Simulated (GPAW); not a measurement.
Crystal: ZrSe2.

```
Zr Se
1.0
     3.79800    0.00000    0.00000
    -1.89900    3.28916    0.00000
     0.00000    0.00000    6.19200
Zr Se
1 2
Direct
  0.00000 0.00000 0.00000
  0.66667 0.33333 0.75000
  0.33333 0.66667 0.25000
```

- Program: GPAW 26.7.0
- Task: relaxation of cell and atoms
- Functional: RPBE
- Dispersion: D4
- Potentials or basis: the program's PAW data sets (release 1.2.1) made for this functional
- Cutoff: 600 eV
- Basis: pw
- k mesh: 8 × 8 × 5
- Occupations: fermi-dirac, width 0.05 eV
- Spin: no spin polarisation

At the start: pressure -0.5 GPa; volume 25.78 Å³/atom.

Where does the relaxation end?

Over 8 steps the energy falls by 12.9 meV/atom and the volume is 24.17 Å³/atom (-6.3 %); space group P-3m1 (No. 164, to 0.05 Å).

The path:
```tsv
step	energy change (eV)	largest force (eV/Å)	pressure (GPa)	volume (Å³)
1	0.0000	0.3391	-0.50	77.35
2	-0.0041	0.2963	-0.62	77.26
3	-0.0241	0.0814	-1.50	76.08
4	-0.0263	0.0709	-1.29	75.72
5	-0.0317	0.0507	0.02	74.02
6	-0.0321	0.0531	0.05	73.94
7	-0.0380	0.0342	0.37	72.17
8	-0.0386	0.0140	0.10	72.51
```

Final structure:
```
Zr Se
1.0
     3.73008    0.00001    0.00000
    -1.86503    3.23035    0.00000
     0.00000    0.00000    6.01744
Zr Se
1 2
Direct
  0.00000 0.00000 0.00000
  0.66668 0.33332 0.73372
  0.33332 0.66668 0.26628
```

Caveat: the real-space grid changes only in steps as the cell moves.

Timing: the RPBE+D4 cell relaxation behind this (3 atoms in its input) took 6.3 min on one thread of Intel Xeon Platinum 8488C (Sapphire Rapids). The host was shared with other jobs, which can slow a run.
